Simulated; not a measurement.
TiPbO₃, space group P4mm, a band structure

Program: an electronic-structure code through its Python package.

Notebook, run cell by cell (the value of a cell's last expression is shown):

In [1]:
```python
from pathlib import Path
import warnings

import dft as az
import numpy as np
```

In [2]:
```python
FUNCTIONAL = "lda"
KMESH = (6, 6, 6)
FILLING = "fermi_dirac"
SIGMA = 0.05
EXTRA_BANDS = 8
```

In [3]:
```python
lattice = az.Lattice.of(
    (3.8992, 0.0, 0.0),
    (0.0, 3.8992, 0.0),
    (0.0, 0.0, 4.1499),
)
sites = [
    ("Ti", (0.5, 0.5, 0.5382)),
    ("Pb", (0.0, 0.0, 0.0)),
    ("O", (0.5, 0.5, 0.113)),
    ("O", (0.5, 0.0, 0.615)),
    ("O", (0.0, 0.5, 0.615)),
]
tipbo3 = az.Crystal(lattice=lattice)
for symbol, position in sites:
    tipbo3 = tipbo3.atom(symbol, position)
```

In [4]:
```python
# high-symmetry points in fractions of the reciprocal vectors
path = [
    ("G", (0.0, 0.0, 0.0)),
    ("X", (0.0, 0.5, 0.0)),
    ("M", (0.5, 0.5, 0.0)),
    ("G", (0.0, 0.0, 0.0)),
    ("Z", (0.0, 0.0, 0.5)),
]
job = tipbo3.calculation()
job = job.functional(FUNCTIONAL)
job = job.kpoints(*KMESH)
job = job.occupations(FILLING, width=SIGMA)
job = job.band_structure([point for _, point in path], intervals=4)
job = job.scf(extra_bands=EXTRA_BANDS)
job = job.density()
job = job.potential().electron_localization_function()
job = job.output_files(volumetric_format="npy")
with warnings.catch_warnings(record=True) as caught:
    warnings.simplefilter("always")
    outcome = job.run(threads=1, backend="cpu")
print("warnings raised:", sorted(w.category.__name__ for w in caught) or "none")
rep = outcome.report
```
```text
warnings raised: ['DeckWarning']
```

In [5]:
```python
rep["published_state_doubts"]
```
Out [5]:
```text
[]
```

In [6]:
```python
n_atoms = len(rep["lattice"]["sites"])
print("F =", round(rep["free_energy_ev"], 4), "eV for", n_atoms, "atoms")
print("E(sigma -> 0) =", round(rep["energy_sigma0_ev"], 4), "eV, TS =", round(rep["entropy_ts_ev"], 5), "eV")
print("closed by", rep["closed_by"], "after", rep["n_iterations"], "iterations")
```
```text
F = -15722.7911 eV for 5 atoms
E(sigma -> 0) = -15722.7911 eV, TS = 0.0 eV
closed by deck_thresholds after 6 iterations
```

In [7]:
```python
folder = Path(outcome.write_results("fields"))
print("densities in e/A^3, potentials in eV, ELF without unit")
for name in sorted(p.name for p in folder.glob("*.npy")):
    field = np.load(folder / name)
    print(f"{name:16s} {str(field.shape):16s} min {field.min():10.4f}  mean {field.mean():10.4f}  max {field.max():10.4f}")
```
```text
densities in e/A^3, potentials in eV, ELF without unit
elf.npy          (27, 27, 30)     min     0.0025  mean     0.2974  max     0.8544
rho.npy          (27, 27, 30)     min     0.0358  mean     0.6974  max    10.2329
v_es.npy         (27, 27, 30)     min   -49.4255  mean     5.3359  max    15.3016
v_tot.npy        (27, 27, 30)     min   -74.9459  mean    -6.2791  max     8.7920
```

In [8]:
```python
bands = outcome.band_structure()
fermi = bands.fermi_energy_ev
print(f"zero of the bands: {fermi:.3f} eV, the Fermi level found on the SCF mesh")
for spin, channel in enumerate(bands.channels):
    print("channel", spin, "- computed levels within 6 eV of the Fermi level")
    for i, (label, _) in enumerate(path):
        levels = channel.eigenvalues_ev[i * 4] - fermi
        print(f"  {label:3s}", " ".join(f"{e:7.3f}" for e in levels if abs(e) < 6))
```
```text
zero of the bands: 10.824 eV, the Fermi level found on the SCF mesh
channel 0 - computed levels within 6 eV of the Fermi level
  G    -4.797  -4.797  -4.355  -3.105  -3.105  -2.674  -2.604  -2.187  -2.187   0.879   1.964   1.964   3.420   3.721   5.352
  X    -5.484  -4.261  -4.132  -3.789  -3.639  -2.963  -2.889  -2.509  -0.823   2.089   2.114   2.432   2.627   3.472   4.746   5.411   5.681
  M    -5.659  -5.092  -4.225  -4.225  -3.625  -3.625  -2.930  -2.595  -1.316   2.410   2.576   2.576   3.116   4.384   4.384   4.972
  G    -4.797  -4.797  -4.355  -3.105  -3.105  -2.674  -2.604  -2.187  -2.187   0.879   1.964   1.964   3.420   3.721   5.352
  Z    -4.833  -4.758  -4.758  -3.359  -3.359  -2.826  -2.043  -2.043  -1.229   0.876   1.840   2.825   2.825   3.431   5.492   5.782   5.782
```

What to keep in mind:
- Absolute energies stand on the zero of these potentials, so only differences at equal settings mean something. A total without «per atom» is that of the cell as typed.
- The run is spin-unpolarised.
- The computed bands are complete only to about 5.4 eV above the Fermi level.
- In a crystal with a gap the Fermi level's place inside it depends on smearing and mesh.
- Densities and potentials on the grid are those of the valence electrons, and inside the cores they hang on the potentials used.
- The starting cell is as deposited in a crystallographic database; the results hold for this polymorph, which needn't be the stable one.
- Levels are Kohn-Sham eigenvalues on this mesh, without spin-orbit coupling.
- Run time: 11 s on 1 thread of Arm Neoverse V1 (shared host), peak memory 0.43 GiB.
